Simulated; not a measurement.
CrB2 (P6/mmm): collinear moments without spin–orbit coupling

Method: DFT, PBE, PAW with the program's default frozen-core files, scalar-relativistic.

Command: `dft run input.yaml --threads 2 --pin off --max-ram 6144MiB --backend cpu --events-out ev --progress --plain --runs-dir out`

```yaml
crystal:
  lattice:
    - [2.97, 0.0, 0.0]
    - [-1.485, 2.5720954492, 0.0]
    - [0.0, 0.0, 3.07]
  atoms:
    - { symbol: Cr, position: [0.0, 0.0, 0.0], spin: 3.0 }
    - { symbol: B, position: [0.3333333333, 0.6666666667, 0.5] }
    - { symbol: B, position: [0.6666666667, 0.3333333333, 0.5] }
magnetization:
  spin_polarized: true
kpoints:
  mp_grid: { grid: [12, 12, 10] }
scf:
  occupations: { method: fermi_dirac, width: 0.05 }
  lower_state_search: "off"
hamiltonian:
  xc: pbe
  pseudopotentials: { kind: paw }
output:
  forces: true
  stress: true
  eigenvalues: true
```

The program prints:

```
Engine: dft
Pseudopotentials: kind: paw
Pseudopotential: Cr, paw, valence charge 14, recommended cutoff 420 eV (normal), Cr.paw
Pseudopotential: B, paw, valence charge 3, recommended cutoff 420 eV (normal), B.paw
Functional definition: PBE
  parameter kappa = 0.804
  parameter beta = 0.06672455060314922
  exchange = pbe_x(kappa = kappa, mu = beta*pi^2/3)
  correlation = pbe_c(beta = beta)
Crystal: 3 atoms, lattice volume = 23.452 Å³
Basis set: ecut = 420 eV, 443 PW (Γ), exchange–correlation on 40×40×48 points (8 copies of the dense FFT grid, shifted against one another)
Bands: 16, of which v1, the nominal top of the filled ones, is band 10 counted from 1 (9 counted from 0)
Symmetry: 24 space group operations
Space group: P6/mmm (ITA 191), of the structure as read, at distance tolerance 2.9e-5 Å
Magnetic group: BNS 191.233 (UNI 1463), of the structure as read, at distance tolerance 2.9e-5 Å
k-points: 114 of 1440
Non-local potential: Cr, projectors of the file, l = 0: 3, l = 1: 2, l = 2: 3, l = 3: 1
Non-local potential: B, projectors of the file, l = 0: 2, l = 1: 2, l = 2: 1
PAW form: soft (Blöchl's): semilocal exchange-correlation on the pseudo side does not see the compensation charge
PAW one-centre angular grid: Cr, 590 points (default); XC on 64 Gauss nodes
PAW one-centre angular grid: B, 110 points (default); XC on 64 Gauss nodes
Initial density: superposition of atomic densities (chi_scale 0.1, normalization cell)
Starting moments: Σ|m| = 3 μB on 1 of 3 sites
Initial wavefunctions: pseudopotential atomic-orbital guess
Functional: x = pbe(κ = 0.804, μ = 0.2195149727645171), c = pbe(β = 0.06672455060314922)
SCF iter   1: F=—  HF=-3696.391815 eV  |F-HF|=—  |Δ(HF+E_count)|=         —  Δρ=2.60e-1 (↑2.60e-1 ↓9.00e-2)  dr2=3.37e1  dr2_m=2.30e0  M=1.104 μB ∫|m|=1.181 μB  β_m=0.30  ethr=3.10e-3  ⟨swp⟩=4.1  Hψ=15695  notcnv=0
preconditioner: auto → none  [metal: Δε(μ)=0.016 eV  Ē_g=11.444 eV  σ=0.050 eV  W_gap=0.08  n_scr=8 (ndim 8)  ℏωp=26.6 eV  f_vac=0.000  D(μ)=1.38/eV (n_scr^D=20)  sad-step TF]
SCF iter   2: F=—  HF=-3691.100946 eV  |F-HF|=—  |Δ(HF+E_count)|=    5.29e0  Δρ=7.50e-2 (↑7.50e-2 ↓4.13e-2)  dr2=2.92e0  dr2_m=3.75e-1  M=1.867 μB ∫|m|=2.008 μB  β_m=0.30  ethr=3.10e-3  ⟨swp⟩=3.0  Hψ=9986  notcnv=0  defer=150
Mixer restart at iter 2: flushing history
spin-set hold released at iteration 2 (the charge has settled, or the pull on large starting moments outlasts its swing): the magnetisation degrees of freedom join the quasi-Newton model from the next iteration; the mixer history was flushed
SCF iter   3: F=—  HF=-3690.697825 eV  |F-HF|=—  |Δ(HF+E_count)|=   4.03e-1  Δρ=5.03e-2 (↑4.14e-2 ↓5.03e-2)  dr2=1.06e0  dr2_m=7.55e-2  M=1.928 μB ∫|m|=2.213 μB  β_m=0.27  ethr=3.10e-3  ⟨swp⟩=2.7  Hψ=7662  notcnv=0  defer=164
SCF iter   4: F=—  HF=-3690.526978 eV  |F-HF|=—  |Δ(HF+E_count)|=   1.71e-1  Δρ=3.18e-2 (↑3.18e-2 ↓2.48e-2)  dr2=1.98e-1  dr2_m=1.31e-1  M=1.831 μB ∫|m|=2.032 μB  β_m=0.36  ethr=3.10e-3  ⟨swp⟩=2.6  Hψ=7963  notcnv=0  defer=165
SCF iter   5: F=—  HF=-3690.543175 eV  |F-HF|=—  |Δ(HF+E_count)|=   1.62e-2  Δρ=1.61e-2 (↑1.54e-2 ↓1.61e-2)  dr2=7.81e-3  dr2_m=4.90e-2  M=1.747 μB ∫|m|=1.948 μB  β_m=0.66  ethr=9.92e-4  ⟨swp⟩=2.5  Hψ=6191  notcnv=0  defer=167
SCF iter   6: F=—  HF=-3690.587279 eV  |F-HF|=—  |Δ(HF+E_count)|=   4.41e-2  Δρ=1.43e-2 (↑1.43e-2 ↓4.85e-3)  dr2=2.96e-2  dr2_m=1.88e-2  M=1.559 μB ∫|m|=1.715 μB  β_m=0.83  ethr=3.91e-5  ⟨swp⟩=2.0  Hψ=8180  notcnv=0  defer=163
SCF iter   7: F=—  HF=-3690.598599 eV  |F-HF|=—  |Δ(HF+E_count)|=   1.13e-2  Δρ=1.15e-2 (↑1.15e-2 ↓1.75e-3)  dr2=3.18e-2  dr2_m=7.81e-3  M=1.369 μB ∫|m|=1.490 μB  β_m=0.91  ethr=3.91e-5  ⟨swp⟩=2.1  Hψ=5872  notcnv=0  defer=161
SCF iter   8: F=—  HF=-3690.598216 eV  |F-HF|=—  |Δ(HF+E_count)|=   3.82e-4  Δρ=2.04e-3 (↑2.04e-3 ↓1.84e-3)  dr2=1.33e-3  dr2_m=1.57e-4  M=1.187 μB ∫|m|=1.266 μB  β_m=0.75  ethr=3.91e-5  ⟨swp⟩=2.5  Hψ=6968  notcnv=0  defer=159
SCF iter   9: F=—  HF=-3690.597616 eV  |F-HF|=—  |Δ(HF+E_count)|=   6.00e-4  Δρ=9.53e-4 (↑9.53e-4 ↓3.91e-4)  dr2=3.12e-4  dr2_m=4.98e-5  M=1.186 μB ∫|m|=1.266 μB  β_m=0.88  ethr=6.65e-6  ⟨swp⟩=2.4  Hψ=5949  notcnv=0  defer=135
SCF iter  10: F=—  HF=-3690.597628 eV  |F-HF|=—  |Δ(HF+E_count)|=   1.12e-5  Δρ=1.73e-4 (↑1.73e-4 ↓1.34e-4)  dr2=6.23e-7  dr2_m=4.91e-6  M=1.197 μB ∫|m|=1.279 μB  β_m=0.94  ethr=1.56e-6  ⟨swp⟩=1.6  Hψ=3934  notcnv=0  defer=135
SCF iter  11: F=—  HF=-3690.597625 eV  |F-HF|=—  |Δ(HF+E_count)|=   2.69e-6  Δρ=2.18e-5 (↑1.38e-5 ↓2.18e-5)  dr2=8.20e-9  dr2_m=6.35e-8  M=1.204 μB ∫|m|=1.288 μB  β_m=0.97  ethr=5.00e-10  ⟨swp⟩=7.5  Hψ=17838  notcnv=0
iter 12 did not close the SCF: its close was put off for a magnetic moment that had not settled (scf_convergence_deferred on its scf_iter line)
SCF iter  12: F=-3690.597625 eV  HF=-3690.597625 eV  |F-HF|=3.78e-8  |Δ(HF+E_count)|=   1.36e-7  Δρ=1.18e-5 (↑1.18e-5 ↓4.46e-6)  dr2=4.26e-8  dr2_m=6.13e-9  M=1.204 μB ∫|m|=1.288 μB  β_m=0.97  ethr=4.10e-11  ⟨swp⟩=1.5  Hψ=10645  notcnv=0
SCF iter  13: F=-3690.597625 eV  HF=-3690.597625 eV  |F-HF|=1.66e-9  |Δ(HF+E_count)|=   1.31e-9  Δρ=1.55e-6 (↑1.55e-6 ↓1.52e-6)  dr2=1.80e-9  dr2_m=1.40e-11  M=1.204 μB ∫|m|=1.288 μB  ethr=4.10e-11  ⟨swp⟩=1.2  Hψ=10472  notcnv=0
SCF 1 converged in 13 iterations: F = -3690.597625 eV  dr2 = 1.80e-9
  greatest PAW one-centre occupation: 1.000 electrons in one spin orbital (limit 2), on the Cr atom at site 0 (counted from 0), in its partial waves of l = 0
SCF converged after 13 iterations
Magnetization: 1.2040 μB (10.6020 up, 9.3980 down)
Absolute magnetization: 1.2884 μB (∫|ρ↑−ρ↓|, with the PAW one-centre terms)
Spin contamination: 0.0163 ħ² per cell (⟨S²⟩ above its minimum at these occupations)
Per-site moments (μB) at R_I (Å): [(1.1388435661528065, 0.9493349419585858), (-0.011716594868306701, 0.7073262485354702), (-0.011716594868306682, 0.7073262485354702)]
Free energy (F): -3690.597625 eV
Harris-Foulkes:  -3690.597625 eV  (|F-HF|=1.66e-9)
Internal energy: -3690.580699 eV  (E = F + TS)
E sigma→0 (E₀):  -3690.589162 eV
Entropy (-TS):   -0.016926 eV (-5.642 meV/atom)
Fermi energy:    16.469902 eV
--- Per-component energies (eV) ---
  E_band       = -138.862632
  E_kinetic    = 445.338571
  E_local      = -1464.091372  (includes V_loc(G=0)·N_el)
  E_nonlocal   = 102.118277
  E_hartree    = 640.379017
  E_xc         = -205.738247
  E_vxc        = -256.877634  (∫ρ·V_xc dr)
  E_paw        = -1353.233618  (= ΣΔE_a)
  E_vpaw       = -246.106750  (= ΣTr[D̂ρ^β])
  E_aug_tail   = 0.000403  (compensation charges beyond the density's cutoff)
  E_ewald      = -1855.353730
  E_smearing   = -0.016926  (= −TS)
  E_closure    = 0.000000  (closes the sum)
  Σ components = -3690.597625   (vs F -3690.597625, Δ=0.00e0)
--- Forces (eV/Å), atoms counted from 1 ---
  atom   1  Cr    -0.00000000    -0.00000000     0.00000000
  atom   2  B      0.00000000     0.00000000    -0.00000000
  atom   3  B      0.00000000    -0.00000000     0.00000000
  max |Σ_I F_I| component: 1.11e-16 eV/Å
--- Stress (GPa, compression-positive) ---
       -3.638534       0.000000      -0.000000
        0.000000      -3.638534      -0.000000
       -0.000000      -0.000000      -6.498230
  P = ⅓ Tr σ = -4.5918 GPa (-45.918 kbar)
--- Band table (eV; the first three rows and the last of 228) ---
  k-point 0 ↑: bands = ["-56.1349", "-27.5444", "-27.4022", "-27.4022", "1.7396", "12.6402", "12.6402", "12.7641", "13.6952", "16.0671", "16.0671", "18.5522", "18.5522", "21.7271", "21.7271", "23.7210"]
  k-point 1 ↑: bands = ["-56.1342", "-27.5537", "-27.4014", "-27.4014", "1.8773", "11.9458", "12.7491", "12.7491", "14.2083", "15.8580", "15.8580", "18.3593", "18.3593", "22.1135", "22.1135", "23.6478"]
  k-point 2 ↑: bands = ["-56.1325", "-27.5779", "-27.3993", "-27.3993", "2.2752", "10.5915", "13.0703", "13.0703", "14.8151", "15.3941", "15.3941", "17.8217", "17.8217", "23.0832", "23.0832", "23.4708"]
  k-point 113 ↓: bands = ["-54.8103", "-26.3150", "-26.3150", "-26.1988", "7.3567", "7.3567", "9.7697", "12.3213", "12.3213", "18.0853", "19.2354", "19.2354", "19.3489", "19.3489", "22.1946", "28.1877"]
```

Site moments (μB): Cr1 1.14, B2 -0.01, B3 -0.01. Cell moment 1.20 μB.

The magnetic group in the log treats spin as a scalar label, without spin–orbit coupling.

The runs typed with the search for lower states off end where their start leads. None of this fixes the real material's magnetic order: only patterns that fit the cell were computed, without spin fluctuations and on one mesh and smearing, with a functional that can overstate moments.

It took 3.9 s on 2 threads of Arm Neoverse V2, on a shared host, peak memory 0.34 GiB.
